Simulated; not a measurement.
## Ti2Sn: how the free axis answers a strain

Ti2Sn, P6_3/mmc, a = 4.693 Å, c = 5.565 Å. The structure is a COD entry; whether it is the stable form wasn't checked. The program: PBEsol, PAW, 420 eV, Γ-centred 12×12×6 mesh on 6 atoms, Gaussian smearing 0.10 eV; no spin polarisation. Series: biaxial strain in the a-b plane, c and atoms relaxed; x is the strain in per cent. y is the change of c in per cent of 5.565 Å.

| x (%) | y (%) |
| --- | --- |
| -3.0 | ? |
| -2.0 | 0.74 |
| -1.0 | 0.36 |
| 0.0 | 0.00 |
| 1.0 | -0.33 |
| 2.0 | -0.64 |
| 3.0 | -0.93 |

Task: Fit y = c1 x + c2 x² to the other rows, say what c1 measures, and predict the missing y.

Result: Least squares on the rows shown. y = −0.3456 x + 0.01210 x². With no stress along c, c1 = −2C13/C33 = -0.346. At x = -3.0 the fit asked for gives 1.15 %. The run gave 1.17 %, so the fit is 0.02 % too low, a small miss on the scale of the series.

Timing: 7 of the runs behind this (inputs of 6 atoms) took 19 s to 2 min of wall time each (median 95 s), on one thread of Arm Neoverse V1 or Intel Xeon Platinum 8488C (Sapphire Rapids). The hosts were shared, so the times are rough. The program was a development build.
